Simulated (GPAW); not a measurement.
Crystal: ZnCdSe2.

```xyz
4
Lattice="4.1505 0.0000 0.0000 0.0000 4.1505 0.0000 0.0000 0.0000 5.9620" Properties=species:S:1:pos:R:3 pbc="T T T"
Cd    0.0000    0.0000    0.0000
Se    2.0752    0.0000    1.6331
Se    0.0000    2.0752    4.3289
Zn    2.0752    2.0752    2.9810
```

The cell comes from a database or a generator and needn't be the stable form of this composition.

Base run:

- Program: GPAW 26.7.0
- Functional: revPBE
- Potentials or basis: the program's PAW data sets (release 1.2.1) made for this functional
- Cutoff: 600 eV
- Basis: pw
- k mesh: 5 × 5 × 4
- Occupations: fermi-dirac, width 0.05 eV
- Spin: no spin polarisation

Its results: band gap on the k mesh 0.91 eV, direct; pressure 3.1 GPa; largest force 0.064 eV/Å.

Problem. After a change of settings the same cell gave: band gap on the k mesh 0.52 eV, direct; pressure -3.5 GPa; largest force 0.065 eV/Å. Which change was it?
A. functional from revPBE to PBE; potentials or basis from the program's PAW data sets (release 1.2.1) made for this functional to GPAW PAW data sets (gpaw-data 1.2.1)
B. functional from revPBE to RPBE
C. functional from revPBE to LDA
D. functional from revPBE to BLYP; potentials or basis from the program's PAW data sets (release 1.2.1) made for this functional to PAW data sets generated in the run's folder for this functional

Solution. C.

LDA binds more tightly than revPBE, so the same cell stands under less pressure.

Time and hardware: 7 timed runs behind this (inputs of 4 atoms) took 3.7 to 10 min of wall time each (median 3.8 min), on one thread of Arm Neoverse V1. Of these: LDA band structure, 3.7 min; PBE band structure, 3.7 min; revPBE band structure, 3.8 min; RPBE band structure, 3.9 min; BLYP band structure, 4.6 min. Each time covers all that its run computed. The hosts were shared with other jobs, which can slow a run.
